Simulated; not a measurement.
# Scaling over threads: PBE, a 4×3×3 supercell of NbB2 (P6/mmm), atoms displaced at random by about 0.04 Å along each cell vector

Program: an electronic-structure code. No other job shared the machine, and each run was timed once from launch to exit. Hardware: an Arm Neoverse N1 node (56 of its 64 cores, memory capped at 64 GiB). Times and memory are rounded to two significant figures, and ratios are formed from the unrounded values. A row is a single run, so small differences between rows aren't established. Precision is the program's default, which can work at lower precision in parts of a run.

Commands are shown without the flags for output files and display.

The folder soft_1 holds one of the program's own sets of PAW files, generated with PBE and used with every functional where the input names it.

| Property | Result |
| --- | --- |
| atoms | 108 |
| valence electrons | 684 |
| cell volume | 1009 Å³ |
| cutoff (chosen by the program) | 420 eV |
| k mesh | 2×3×2 |
| k points solved | 8 |
| symmetry operations used (translations within a supercell counted) | 1 |
| plane waves at Γ | 19771 |
| dense FFT grid | 90×64×72 |
| bands at the start | 450 |
| spin | none |
| first density | superposed atoms |

Input used:

```yaml
crystal:
  lattice:
    - [12.444376, 0.000000, 0.000000]
    - [-4.666641, 8.082858, 0.000000]
    - [0.000000, 0.000000, 10.035618]
  atoms:
    - { symbol: Nb, position: [0.001893, 0.005253, -0.003190] }
    - { symbol: B, position: [0.084583, 0.229122, 0.168103] }
    - { symbol: B, position: [0.169151, 0.109846, 0.169600] }
    # ... 104 more atoms, left out here ...
    - { symbol: B, position: [0.916627, 0.775130, 0.837163] }
kpoints:
  mp_grid: { grid: [2, 3, 2] }
hamiltonian:
  xc: pbe
  pseudopotentials: { paw: { folder: soft_1 } }
scf:
  occupations: { method: fermi_dirac, width: 0.1 }
output: { forces: true, stress: true }
```

Commands:

```bash
taskset -c 8-63 dft run input.yaml --threads 4 --backend cpu --max-ram 64GiB
taskset -c 8-63 dft run input.yaml --threads 16 --backend cpu --max-ram 64GiB
taskset -c 8-63 dft run input.yaml --threads 28 --backend cpu --max-ram 64GiB
taskset -c 8-63 dft run input.yaml --threads 42 --backend cpu --max-ram 64GiB
taskset -c 8-63 dft run input.yaml --backend cpu --max-ram 64GiB
```

| threads | wall time | speed-up | efficiency | SCF clock | outside it | CPU time | SCF iterations | peak memory (GiB) | workers pinned | remarks |
| --- | --- | --- | --- | --- | --- | --- | --- | --- | --- | --- |
| 4 | 5.2 min | 1.0 | 100 % | 5.2 min | 0.87 s | 21 min | 8 | 8.2 | no | workers unbound |
| 16 | 83 s | 3.8 | 95 % | 83 s | 0.59 s | 22 min | 8 | 13 | no | workers unbound |
| 28 | 51 s | 6.2 | 88 % | 50 s | 0.56 s | 22 min | 8 | 13 | yes |  |
| 42 | 36 s | 8.6 | 82 % | 36 s | 0.62 s | 23 min | 8 | 13 | yes |  |

The SCF clock is the program's own. It runs from the start of the first SCF loop to the final result and holds forces, stress, later SCFs and response steps. Outside it lie start-up, exit and the set-up ahead of the first loop, which depends on the cell and the method.

«workers unbound»: the program didn't bind its workers to cores in this run.

Speed-up and efficiency count from the run on 4 threads. What limits the scaling wasn't traced.

The workers were bound to cores in some of these runs and not in others, so the runs aren't quite one series.

Question: What is the wall time on 56 threads?

Answer: It took 30 s, a speed-up of 10 and an efficiency of 75 %, with 25 min of CPU time. Its workers were bound to cores, unlike those of the run on 4 threads.
